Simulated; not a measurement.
# SbAs (Stibarsen): convergence with ecutrho ratio

The system is SbAs (Stibarsen).

```
CELL_PARAMETERS angstrom
2.01275 1.16206 3.61233
-2.01275 1.16206 3.61233
0.00000 -2.32412 3.61233
ATOMIC_POSITIONS crystal
Sb 0.48957 0.49832 0.50457
As 0.99150 0.00941 0.00433
```

The cell isn't the ideal one: atoms moved at random, drawn with an rms of 0.05 Å.

* Program: an electronic-structure code
* Task: convergence study
* Functional: PBE
* Potentials or basis: PseudoDojo standard (PBE files)
* Cutoff: 1143 eV
* Density cutoff: 4572 eV
* k mesh: 6 × 6 × 6
* Occupations: methfessel-paxton, width 0.05 eV
* Spin: no spin polarisation

These are the settings of the first run; the series varies ecutrho ratio, with any setting tied to it.

Hardware: 2 threads of Intel(R) Xeon(R) Processor @ 2.50GHz (Skylake/Cascade Lake), with other jobs on the host.

```csv
ecutrho ratio,"energy less the tightest run, at zero smearing (meV/atom)",SCF cycles,CPU time (s),peak memory (GiB)
4,0.00,7,62,0.58
5,0.00,7,63,0.61
6,0.00,7,65,0.65
8,0.00,7,67,0.73
10,0.00,7,67,0.78
12,0.00,7,70,0.98
```

Against the tightest run, the energy stays within 1 meV/atom from 4 on. The tightest run that finished is the yardstick and may itself not be fully converged.

Spin-orbit coupling is left out, which matters for the levels of Sb.
